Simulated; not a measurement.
Density of states of LiMnO2 (Pmmn, a = 2.808 Å, b = 4.821 Å, c = 5.716 Å, α = 90.00°, β = 90.00°, γ = 90.00°), in states per eV and primitive cell, averaged over bins of 0.4 eV. Computed with DFT PBE, scalar-relativistic, plane waves, PAW.

Settings: cutoff 420 eV, Γ-centred mesh 12×8×6 on the computed 8-atom cell, Gaussian smearing of 0.01 eV; collinear spin from starting moments 0 0 3.44 3.44 0 0 0.17 0.17 μB.

The cell is relaxed at this level. The states (both spins) are summed by tetrahedra on a 18×12×9 mesh at the self-consistent density. Energies are bin centres; the table starts no lower than −8 eV and ends at 6 eV, or lower where the solved bands end.

The gap is 0.52 eV at this level, with the zero inside it.

```
E − E_F (eV) total Mn 3d down O 2p up Mn 3d up O 2p down O 2s up Mn 4s up
       -7.35   1.25        0.00     0.77      0.35       0.00     0.02      0.08
       -6.95   2.49        0.01     1.51      0.68       0.07     0.04      0.11
       -6.55   4.90        0.22     2.09      0.90       1.26     0.03      0.09
       -6.15   7.99        0.38     3.04      1.88       2.21     0.04      0.05
       -5.75   6.46        0.44     1.76      1.00       2.86     0.03      0.03
       -5.35   5.94        0.69     1.55      0.78       2.64     0.04      0.02
       -4.95   5.60        0.63     1.60      0.76       2.36     0.05      0.03
       -4.55   5.57        0.33     2.18      0.97       1.87     0.04      0.02
       -4.15   6.20        0.51     1.93      0.73       2.81     0.02      0.02
       -3.75   4.85        0.29     1.53      0.33       2.52     0.02      0.01
       -3.35   6.26        0.29     1.56      0.26       3.98     0.01      0.01
       -2.95   3.92        0.07     0.55      1.37       1.86     0.01      0.01
       -2.55   5.02        0.01     0.92      3.81       0.15     0.03      0.08
       -2.15   3.74        0.00     1.18      2.47       0.00     0.01      0.02
       -1.75   5.28        0.00     1.84      3.20       0.00     0.03      0.10
       -1.35   1.43        0.00     0.65      0.74       0.00     0.01      0.02
       -0.95   1.15        0.00     0.52      0.58       0.00     0.01      0.02
       -0.55   1.79        0.00     0.85      0.89       0.00     0.01      0.01
       -0.15   0.16        0.00     0.08      0.08       0.00     0.00      0.00
        0.25   0.38        0.33     0.00      0.00       0.03     0.00      0.00
        0.65   4.38        2.75     0.44      0.69       0.27     0.07      0.00
        1.05   7.46        4.11     1.15      1.48       0.38     0.11      0.00
        1.45   7.55        5.75     0.46      0.45       0.70     0.01      0.00
        1.85   2.83        2.34     0.00      0.00       0.38     0.00      0.00
        2.25   1.59        1.16     0.00      0.00       0.34     0.00      0.00
        2.65   3.67        2.50     0.00      0.00       0.91     0.00      0.00
        3.05   2.16        1.39     0.00      0.00       0.66     0.00      0.00
        3.45   0.01        0.00     0.00      0.00       0.00     0.00      0.00
        3.85   0.07        0.00     0.00      0.00       0.00     0.02      0.01
        4.25   0.14        0.00     0.01      0.01       0.00     0.04      0.03
        4.65   0.31        0.01     0.03      0.01       0.00     0.06      0.06
        5.05   0.46        0.02     0.04      0.01       0.01     0.06      0.09
        5.45   0.83        0.02     0.07      0.01       0.03     0.08      0.15
```

The columns after the total are the main Löwdin projections on the occupied valence shells of the potentials; 4 others are left out. The rest of the total lies in those, in shells that are empty in the free atom, which aren't projected, and between the atoms.

The run saw a state lower than the one given here. Moments started parallel, and an antiferromagnetic order may lie lower.

Only this magnetic start was tried.

Cost: 1 run of about 4.1 core-minutes, on Arm Neoverse V1 (shared hosts).